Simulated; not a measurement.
Take a crystal in which Pd has been replaced by Ni on all its sites, with the cell rescaled by a rough guess (in some cases also distorted within its space group) and nothing relaxed:

```
Sb Ni
1.0
     3.69965    0.00000    0.00000
     0.00000    3.69965    0.00000
     0.00000    0.00000    3.69965
Sb Ni
1 3
Direct
  0.00000 0.00000 0.00000
  0.00000 0.50000 0.50000
  0.50000 0.00000 0.50000
  0.50000 0.50000 0.00000
```

The calculation used DFT PBEsol, scalar-relativistic, plane waves, PAW.

Plane waves to 420 eV, a k mesh through Γ of 12×12×12 on the computed 4-atom cell and Gaussian smearing (0.10 eV); no spin polarisation.

Q: Will this cell want to expand or contract, and how hard?

A: The pressure is -3.0 GPa (positive in compression), so the cell would contract.

Q: Is it a metal on this mesh?

A: Yes, a band crosses the Fermi level.

Q: What is its energy against the elements in their standard states?

A: -0.168 eV/atom at this unrelaxed geometry, with the elements in the same functional.

Spin-orbit coupling is left out, which matters for the bands of heavy elements. Spin polarisation was left out, and a magnetic state may lie lower.

Run times: 3 timed runs behind this needed 4.8 to 17 s of wall time each, on 1 to 4 threads (processor not recorded). Among them: PBEsol single point, 11 s on one thread. The program was a development build.
